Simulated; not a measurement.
BAs: random displacements

The calculation used DFT PBE, scalar-relativistic, plane waves, PAW. Cutoff 420 eV, Γ-centred 6×6×6 k-points, Gaussian smearing of 0.05 eV. No spin polarisation. Energies are free energies at this smearing, counted from the undisturbed cell; pressure is positive in compression.

The starting cell (relaxed at this level):

```
CELL_PARAMETERS angstrom
4.80882 0.00000 0.00000
0.00000 -4.80882 0.00000
0.00000 0.00000 -4.80882
ATOMIC_POSITIONS crystal
B 0.00000 0.00000 0.00000
B 0.50000 0.50000 0.00000
B 0.50000 0.00000 0.50000
B 0.00000 0.50000 0.50000
As 0.75000 0.75000 0.75000
As 0.25000 0.25000 0.75000
As 0.25000 0.75000 0.25000
As 0.75000 0.25000 0.25000
```

The atoms are displaced (Å, in the unstrained cell):

| atom | ux | uy | uz |
| --- | --- | --- | --- |
| B1 | -0.258 | -0.097 | -0.420 |
| B2 | 0.152 | 0.192 | -0.212 |
| B3 | 0.140 | -0.040 | -0.090 |
| B4 | -0.230 | -0.065 | 0.241 |
| As5 | -0.026 | 0.120 | -0.077 |
| As6 | 0.116 | 0.051 | 0.168 |
| As7 | -0.002 | -0.197 | 0.515 |
| As8 | 0.108 | 0.036 | -0.125 |

Strain (Voigt, engineering shear): (0.0535, 0.0614, -0.0535, -0.0700, -0.0633, 0.0746).

Question: What are the energy change, the stress and the forces?

Answer: ΔE = 968.9 meV/atom; stress (xx, yy, zz, yz, xz, xy; compression positive) (6.88, 12.65, 5.37, 16.75, 11.00, 4.20) GPa.
```
atom Fx (eV/Å) Fy Fz
  B1       6.62   7.75   8.51
  B2      -1.52  -0.50   2.68
  B3      -1.13   2.33   0.31
  B4       4.88  -4.54  -2.77
 As5       0.01  -1.39  -0.27
 As6      -1.41  -1.30  -2.44
 As7       0.18   1.36  -3.83
 As8      -7.63  -3.71  -2.20
```

Cost: 1 run of about 0.45 core-minutes, on Intel Xeon 6975P-C (Granite Rapids) (shared hosts).